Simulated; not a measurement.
# ZrS (P4/nmm)

The calculation used an electronic-structure code, DFT PBE, scalar-relativistic, plane waves, PAW.

Cutoff 420 eV; k points 12×12×8 on the computed 4-atom cell (Γ-centred); Gaussian smearing, width 0.10 eV; no spin polarisation.

The structure is relaxed at this level of theory with its symmetry kept. Whether it is the stable form of this composition wasn't checked.

```xyz
4
Lattice="3.6067 0.0000 0.0000 0.0000 3.6067 0.0000 0.0000 0.0000 5.5305" Properties=species:S:1:pos:R:3 pbc="T T T"
Zr    0.0000    1.8034    1.0383
Zr    1.8034    0.0000    4.4922
S     0.0000    1.8034    3.8892
S     1.8034    0.0000    1.6413
```

Problem. Formation energy from the elements' standard states (uncorrected)?

Solution. -1.482 eV/atom.

Problem. Density of states at the Fermi level?

Solution. 3.21 states/eV per cell.

Problem. Löwdin character within 0.5 eV of the Fermi level?

Solution. Zr 4d 82 %, S 3p 9 %, unprojected 5 %.

Problem. Bader charges (e)?

Solution. Zr (2 in the cell) 1.41, S (2 in the cell) -1.41.

Cost: 3 timed runs behind this (inputs of 2 to 32 atoms) took 11 to 52 s of wall time each, on 1 to 10 threads of Intel Xeon Platinum 8259CL (Skylake/Cascade Lake), where recorded. Among them: PBE single point, 52 s on one thread. Some hosts were shared, so the times are rough. The program was a development build.
